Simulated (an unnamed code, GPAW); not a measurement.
InCl: PBE in single-zeta orbitals, run from Python

These are simulated results from GPAW 26.7.0, not measurements. The cell began as a database structure and was relaxed with r2SCAN+rVV10 in plane waves (unnamed code). All runs are without spin polarisation.

Space group Cmcm (No. 63), orthorhombic; a = 4.190 Å, b = 12.117 Å, c = 4.432 Å in the conventional setting, 28.13 Å³ an atom. Around In lie 5 Cl at 2.81–3.12 Å; around Cl lie 5 In at 2.81–3.12 Å.

The basis is minimal: single zeta, one radial function for each shell that the log's basis lists. It describes the filled bands fairly and the empty ones poorly.

The script, run.py:

```python
import json
from ase import Atoms
from gpaw import GPAW, PW, FermiDirac

atoms = Atoms(['In', 'In', 'Cl', 'Cl'],
              cell=[[2.094804, -6.058596, 0.0], [2.094804, 6.058596, 0.0], [0.0, 0.0, 4.432111]],
              scaled_positions=[[0.392567, 0.607433, 0.75], [0.607433, 0.392567, 0.25], [0.839609, 0.160391, 0.25], [0.160391, 0.839609, 0.75]],
              pbc=True)
calc = GPAW(mode='lcao', basis='sz(dzp)', h=0.2, xc='PBE', kpts={'size': (4, 4, 4), 'gamma': True},
            occupations=FermiDirac(0.02), maxiter=100, legacy_gpaw=True, txt='gpaw.txt')
atoms.calc = calc
res = {'energy': atoms.get_potential_energy(force_consistent=True)}
res['electrons'] = calc.get_number_of_electrons()
res['k'] = calc.get_ibz_k_points().tolist()
res['levels'] = [calc.get_eigenvalues(kpt=i).tolist() for i in range(len(res['k']))]
points = [[0.0, 0.0, 0.0], [-0.5, 0.5, 0.0], [-0.279887, 0.720113, 0.0], [0.279887, 0.279887, 0.0], [0.0, 0.0, 0.5], [0.279887, 0.279887, 0.5], [-0.279887, 0.720113, 0.5], [-0.5, 0.5, 0.5], [0.0, 0.5, 0.0], [0.260417, 0.260417, 0.0], [0.5, 0.5, 0.333333], [0.22391, 0.22391, 0.0]]
bands = calc.fixed_density(kpts=points, symmetry='off', txt='bands.txt')
res['points'] = [bands.get_eigenvalues(kpt=i).tolist() for i in range(len(points))]
json.dump(res, open('results.json', 'w'))
print('free energy (eV):', round(res['energy'], 5))
```

Command: `python run.py`.

The log gpaw.txt, trimmed of paths, versions and times, then the last line on the terminal. An iter line gives the energy in eV and the logarithms of the changes of orbitals (plane waves alone) and density (c: converged):

```
___ ___ ___ _ _ _
 |   |   |_  | | | |

 | | | | | . | | | |

 |__ |  _|___|_____|  26.7.0
 |___|_|

Input parameters:
  basis: sz(dzp)
  h: 0.2
  kpts: {gamma: True,
         size: (4, 4, 4)}
  maxiter: 100
  mode: lcao
  occupations: {fixmagmom: False,
                name: fermi-dirac,
                width: 0.02}
  xc: PBE

System changes: positions, numbers, cell, pbc, initial_charges, initial_magmoms

Initialize ...

species:
  In:
    name:    Indium
    Z:       49.0
    valence: 13
    core:    36
    charge:  0.0  # [|e|]
    compensation charges:
      type: gauss
      rc: 0.36  # [Å]
      lmax: 2
    cutoffs:
      filter: 2.09  # [Å]
      core: 2.48  # [Å]
    projectors
    | kind |    occ | energy [eV] | rcut [Å] |

    |------|--------|-------------|----------|

    |   5s |  2.000 |      -8.203 |    1.185 |

    |   5p |  1.000 |      -2.521 |    1.244 |

    |   4d | 10.000 |     -18.629 |    1.148 |

    |    s |        |      19.008 |    1.185 |

    |    p |        |      24.691 |    1.244 |

    |    d |        |       8.583 |    1.148 |

    LCAO basis set for In:
      Name: sz(dzp)
      Number of radial functions: 3
      Number of spherical harmonics: 9
        l=0, rc=7.7188 Bohr: 5s-sz confined orbital
        l=1, rc=10.7500 Bohr: 5p-sz confined orbital
        l=2, rc=4.4219 Bohr: 4d-sz confined orbital
      Number of RI-basis functions 0

  Cl:
    name:    Chlorine
    Z:       17.0
    valence: 7
    core:    10
    charge:  0.0  # [|e|]
    compensation charges:
      type: gauss
      rc: 0.25  # [Å]
      lmax: 2
    cutoffs:
      filter: 1.40  # [Å]
      core: 1.49  # [Å]
    projectors
    | kind |    occ | energy [eV] | rcut [Å] |

    |------|--------|-------------|----------|

    |   3s |  2.000 |     -20.689 |    0.794 |

    |   3p |  5.000 |      -8.594 |    0.794 |

    |    s |        |       6.523 |    0.794 |

    |    p |        |      18.617 |    0.794 |

    |    d |        |       0.000 |    0.794 |

    LCAO basis set for Cl:
      Name: sz(dzp)
      Number of radial functions: 2
      Number of spherical harmonics: 4
        l=0, rc=5.1719 Bohr: 3s-sz confined orbital
        l=1, rc=6.2656 Bohr: 3p-sz confined orbital
      Number of RI-basis functions 0

Reference energy: -345060.738112  # eV

Spin-paired calculation

Convergence criteria:
 Maximum [total energy] change in last 3 cyles: 0.0005 eV / valence electron
 Maximum integral of absolute [dens]ity change: 0.0001 electrons / valence electron
 Maximum integral of absolute [eigenst]ate change: 4e-08 eV^2 / valence electron
 Maximum number of scf [iter]ations: 100
 (Square brackets indicate name in SCF output, whereas a 'c' in
 the SCF output indicates the quantity has converged.)

Symmetries present (total): 4

  ( 1  0  0)  ( 0  1  0)  ( 0 -1  0)  (-1  0  0)
  ( 0  1  0)  ( 1  0  0)  (-1  0  0)  ( 0 -1  0)
  ( 0  0  1)  ( 0  0 -1)  ( 0  0  1)  ( 0  0 -1)

64 k-points: 4 x 4 x 4 Monkhorst-Pack grid + [1/8,1/8,1/8]
24 k-points in the irreducible part of the Brillouin zone
       k-points in crystal coordinates                weights
   0:     0.00000000    0.00000000    0.00000000          1/64
   1:     0.00000000    0.00000000    0.25000000          2/64
   2:     0.00000000    0.00000000    0.50000000          1/64
   3:     0.25000000   -0.25000000   -0.25000000          2/64
   4:     0.25000000   -0.25000000    0.00000000          2/64
   5:     0.25000000   -0.25000000    0.25000000          2/64
   6:     0.25000000   -0.25000000    0.50000000          2/64
   7:     0.25000000    0.00000000   -0.25000000          4/64
   8:     0.25000000    0.00000000    0.00000000          4/64
   9:     0.25000000    0.00000000    0.25000000          4/64
          ...
  23:     0.50000000    0.50000000    0.50000000          1/64

Wave functions: LCAO
  Diagonalizer: Serial LAPACK
  Atomic Correction: dense with blas
  Data-type: complex

Occupation numbers: Fermi-Dirac:
  width: 0.0200  # eV

Eigensolver
   LCAO using direct dense diagonalizer

Densities:
  Coarse grid: 20*20*24 grid
  Fine grid: 40*40*48 grid
  Total Charge: 0.000000

Density mixing:
  Method: separate
  Backend: msr1
  Linear mixing parameter: 0.05
  old densities: 10
  Width of damping distribution: 1.1
  Damping of long wavelength oscillations: 20

Hamiltonian:
  XC and Coulomb potentials evaluated on a 40*40*48 grid
  Using the PBE Exchange-Correlation functional
  Interpolation: tri-quintic (5. degree polynomial)
  Poisson solver: FastPoissonSolver using
    Stencil: 8*3+1=25 point O(h^6) finite-difference Laplacian
    FFT axes: [np.int64(0), np.int64(1), np.int64(2)]
    FST axes: []

XC parameters: PBE with 2 nearest neighbor stencil

Total number of cores used: 1

Number of atoms: 4
Number of atomic orbitals: 26
Number of bands in calculation: 26
Number of valence electrons: 40
Bands to converge: occupied
Positions:
   0 In     2.094804    1.301786    3.324083    ( 0.0000,  0.0000,  0.0000)
   1 In     2.094804   -1.301786    1.108028    ( 0.0000,  0.0000,  0.0000)
   2 Cl     2.094804   -4.115107    1.108028    ( 0.0000,  0.0000,  0.0000)
   3 Cl     2.094804    4.115107    3.324083    ( 0.0000,  0.0000,  0.0000)

Unit cell:
           periodic     x           y           z      points  spacing
  1. axis:    yes    2.094804   -6.058596    0.000000    20     0.1980
  2. axis:    yes    2.094804    6.058596    0.000000    20     0.1980
  3. axis:    yes    0.000000    0.000000    4.432111    24     0.1847

  Lengths:   6.410522   6.410522   4.432111
  Angles:   90.000000  90.000000 141.853596

Effective grid spacing dv^(1/3) = 0.2271

iter:   1    -8.745299        c
iter:   2    -8.709368        c -1.49
iter:   3    -8.512067        c -1.52
iter:   4    -8.508707        c -2.38
iter:   5    -8.507771c       c -2.68
iter:   6    -8.507736c       c -3.50
iter:   7    -8.507735c       c -4.44c

Converged after 7 iterations.

Energy contributions relative to reference atoms: (reference = -345060.738112)

Kinetic:       +133.796248
Potential:     -123.225692
External:        +0.000000
XC:             -21.392963
Entropy (-ST):   -0.000000
Local:           +2.314672
SIC:             +0.000000
--------------------------
Free energy:     -8.507735
Extrapolated:    -8.507735

Showing only first 2 kpts
 Kpt  Band  Eigenvalues  Occupancy
  0    18      1.28664    2.00000
  0    19      3.37156    2.00000
  0    20      7.99277    0.00000
  0    21      8.79235    0.00000

  1    18      2.19668    2.00000
  1    19      3.51311    2.00000
  1    20      7.04426    0.00000
  1    21      8.36132    0.00000

Fermi level: 4.89207

Gap: 1.134 eV
Transition (v -> c):
  (s=0, k=11, n=19, [0.25, 0.25, 0.00]) -> (s=0, k=11, n=20, [0.25, 0.25, 0.00])
No difference between direct/indirect transitions

free energy (eV): -8.50774
```

The gap in the log is over the mesh alone; results.json adds the listed points. PBE in single-zeta orbitals gives a gap of 0.96 eV. On the same cell, plane-wave PBE (unnamed code, 6×6×6 k points and the special points) gives a gap of 1.02 eV and r2SCAN a gap of 1.19 eV; on shared hosts these took about 11 and 24 core-seconds on the 4-atom cell. Semilocal gaps usually lie below measured ones.

Spin-orbit coupling is left out, which matters wherever the heavy atoms make up the band edges.
